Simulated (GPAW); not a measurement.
**MoSe4 in GPAW: the effect of functional**

MoSe4, a slab with vacuum:

```
Se Mo
1.0
     3.32036    0.00000    0.00000
    -1.66018    2.87552    0.00000
     0.00000    0.00000   46.87492
Se Mo
4 1
Direct
  0.33333 0.66667 0.16000
  0.33333 0.66667 0.46472
  0.33333 0.66667 0.53528
  0.33333 0.66667 0.84000
  0.00000 0.00000 0.50000
```

The cell isn't the ideal one: the (0 0 1) slab of MoSe2, cut from the database cell, not relaxed.

Alike in all runs:

| Property | Result |
| --- | --- |
| Program | GPAW 26.7.0 |
| Task | single point |
| Cutoff | 450 eV |
| Basis | pw |
| k mesh | 9 × 9 × 1 |
| Occupations | fermi-dirac, width 0.05 eV |
| Spin | no spin polarisation |

```csv
functional,potentials or basis,work function (eV)
LDA,the program's PAW data sets (release 1.2.1) made for this functional,6.68
PBE,GPAW PAW data sets (gpaw-data 1.2.1),6.47
PBEsol,PAW data sets generated in the run's folder for this functional,6.52
RPBE,the program's PAW data sets (release 1.2.1) made for this functional,6.40
r2SCAN,GPAW PAW data sets (gpaw-data 1.2.1),?
BEEF-vdW,GPAW PAW data sets (gpaw-data 1.2.1),6.69
revPBE,the program's PAW data sets (release 1.2.1) made for this functional,6.40
WC,PAW data sets generated in the run's folder for this functional,6.52
```

Problem. What does the run with functional r2SCAN give?

Solution. Work function 6.79 eV.

Time and hardware: 8 timed runs behind this (inputs of 5 atoms) took 2.2 to 9.3 min of wall time each (median 3.5 min), on one thread of Arm Neoverse V2. Of these: PBE single point, 2.2 min; LDA single point, 2.7 min; RPBE single point, 3.3 min; WC single point, 3.8 min; revPBE single point, 4.2 min; r2SCAN single point, 9.3 min. Each time covers all that its run computed. The hosts were shared, so the times are rough.
